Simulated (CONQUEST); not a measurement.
ZnSe (Stilleite):

```
CELL_PARAMETERS angstrom
4.00760 0.00000 0.00000
0.00000 4.00760 0.00000
0.00000 0.00000 5.66760
ATOMIC_POSITIONS crystal
Se 0.00000 0.50000 0.25000
Se 0.50000 0.00000 0.75000
Zn 0.00000 0.00000 0.00000
Zn 0.50000 0.50000 0.50000
```

Base run:

```yaml
Program: CONQUEST 1.3
Functional: PBE
Potentials_or_basis: PseudoDojo NC PBE, DZP, grid cutoff 120 Ha
k_mesh: 7 × 7 × 5
Occupations: fermi-dirac, width 0.05 eV
Spin: no spin polarisation
```

Its results: band gap on the k mesh 1.49 eV; pressure 4.3 GPa.

**Question.** The run is repeated on the same cell with these changes: potentials or basis from PseudoDojo NC PBE, DZP, grid cutoff 120 Ha to PseudoDojo NC PBE, DZ, grid cutoff 120 Ha. What comes out?

**Answer.** Band gap on the k mesh 1.16 eV; pressure 6.3 GPa.

Caveats: the basis of atomic orbitals isn't converged, which shifts pressures, moduli and gaps; the run breaks the cell's symmetry a little; the box holds several primitive cells, so bands are folded and the points are those of the box's own zone (some runs); the atomic basis is small (some runs); an odd mesh through Γ misses points on the zone boundary, where band edges often lie (some runs).

Run times: of two timed runs behind this (PBE single point), the shorter took 21 s of wall time and the longer 42 s, on one thread of Intel Xeon 6975P-C (Granite Rapids) or Intel Xeon Platinum 8488C (Sapphire Rapids). Launch command: `Conquest`. The hosts were shared with other jobs.
